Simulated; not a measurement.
A series in volume scale on MgCd2

Free energy against uniform scaling of the volume at fixed shape and fractions; periodic cell, basis, potentials, k mesh and filling as listed. The results are calculated, by an electronic-structure code.

The cell before it is scaled or strained (space group R32, No. 155):
```
cell vectors (Å)
   2.7047     1.5616     5.0313
  -2.7047     1.5616     5.0313
   0.0000    -3.1231     5.0313
atoms (fractions of the cell vectors)
Mg  0.16709  0.16709  0.16709
Mg  0.83291  0.83291  0.83291
Cd  0.66669  0.00000  0.33331
Cd  0.00000  0.33331  0.66669
Cd  0.50000  0.50000  0.50000
Cd  0.33331  0.66669  0.00000
```

Settings of every row: functional LDA; dispersion none; accuracy medium; potentials PAW; wave cutoff 500 eV; density cutoff 2000 eV; k mesh 5x5x5; k shift 0x0x0; occupations methfessel paxton; smearing width 0.02 eV; spin none.

Limits: coarse k mesh, up to 40 meV an atom off; the cell comes from a prototype or a list of computed structures and needn't be the stable phase.

| row | volume scale | V (Å³/atom) | energy above lowest point (meV/atom) |
| --- | --- | --- | --- |
| 1 | 0.9 | 19.125 | 3.1 |
| 2 | 0.925 | 19.656 | 0 |
| 3 | 0.95 | 20.188 | 2.2 |
| 4 | 0.975 | 20.719 | 8.9 |
| 5 | 1 | 21.25 | 19.6 |
| 6 | 1.025 | 21.781 | 33.6 |
| 7 | 1.05 | 22.313 | 50.2 |
| 8 | 1.075 | 22.844 | ? |
| 9 | 1.1 | 23.375 | 89.6 |

Question: what energy above lowest point should row 8 give?

Worked fit of energy above lowest point. Take u = (V_r/V)^(2/3) − 1 with V_r = 20.985 Å³ an atom, which is twice the finite (Eulerian) strain; such expansions in the strain, on which the Birch-Murnaghan equation of state is built, carry the rest volume and the bulk modulus. The shown rows have u = 0.06383, 0.04458, 0.02615, 0.00854, -0.00833, -0.02451, -0.04008, -0.06938. Least squares give energy above lowest point = 13.9 − 634.4 × u + 6958 × u² + 5338 × u³ meV/atom; a parabola predicts inner rows, each left out in turn, worse (root mean square 0.42 against 0.098 meV/atom). The rows lie off it by 0.0, 0.1, 0.0, -0.1, -0.1, 0.0, 0.0, 0.0. Its lowest point lies at u = 0.0434, or V = 19.69 Å³ an atom, and the curvature there gives the bulk modulus at fixed shape and fractions, B = (4/9)(1 + u)² E″(u)/V = 60.3 GPa. Letting shape and atoms relax would as a rule lower it, by much in layered, chain or molecular crystals. The withheld row has u = -0.05502, so the fit gives 13.9 − 634.4 × (-0.05502) + 6958 × (-0.05502)² + 5338 × (-0.05502)³ = 69.0 meV/atom.

The calculation gave 69 meV/atom. The fit meets it to the printed digit.

Cost: 9 timed runs behind this (inputs of 6 atoms) needed 6 to 8.2 s of wall time each (median 7.3 s), on one thread of Intel Xeon 6975P-C (Granite Rapids). The hosts were shared, so the times are rough. The program was a development build.
